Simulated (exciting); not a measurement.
Here is an exciting sodium calculation.

input.xml

```xml
<input>
  <title>ScB2</title>
  <structure speciespath="./" tshift="false">
    <crystal scale="1">
      <basevect>5.952637292571 0.000000000000 0.000000000000</basevect>
      <basevect>-2.976318646286 5.155135114842 0.000000000000</basevect>
      <basevect>0.000000000000 0.000000000000 6.651835958683</basevect>
    </crystal>
    <species speciesfile="Sc.xml" rmt="2">
      <atom coord="0.000000000000 0.000000000000 0.000000000000"/>
    </species>
    <species speciesfile="B.xml" rmt="1.45">
      <atom coord="0.666666666700 0.333333333300 0.500000000000"/>
      <atom coord="0.333333333300 0.666666666700 0.500000000000"/>
    </species>
  </structure>
  <groundstate do="fromscratch" ngridk="10 10 8" rgkmax="7" gmaxvr="14" lmaxapw="10" lmaxmat="10" lmaxvr="8" xctype="GGA_PBE_SOL" stype="Fermi Dirac" swidth="0.00183747" nempty="16" ValenceRelativity="iora*" epsengy="1e-05" epspot="1e-05" maxscl="60" tforce="true" outputlevel="normal"/>
  <properties>
    <chargedensityplot>
      <plot3d>
        <box grid="16 16 18">
          <origin coord="0 0 0"/>
          <point coord="1 0 0"/>
          <point coord="0 1 0"/>
          <point coord="0 0 1"/>
        </box>
      </plot3d>
    </chargedensityplot>
    <elfplot>
      <plot3d>
        <box grid="16 16 18">
          <origin coord="0 0 0"/>
          <point coord="1 0 0"/>
          <point coord="0 1 0"/>
          <point coord="0 0 1"/>
        </box>
      </plot3d>
    </elfplot>
    <exccplot>
      <plot3d>
        <box grid="16 16 18">
          <origin coord="0 0 0"/>
          <point coord="1 0 0"/>
          <point coord="0 1 0"/>
          <point coord="0 0 1"/>
        </box>
      </plot3d>
    </exccplot>
  </properties>
</input>
```

Potentials or basis: all-electron LAPW+lo, shipped species files, valence relativity iora*.

Run with:

```bash
$ OMP_NUM_THREADS=1 exciting_smp
```

**Question.** What does it give for the band gap on the k mesh?

**Answer.** None (metal or under the smearing width).

Timing: the PBEsol single point behind this (3 atoms in its input) took 7.6 min of wall time on one thread of Intel Xeon 6975P-C (Granite Rapids). The host was shared with other jobs.
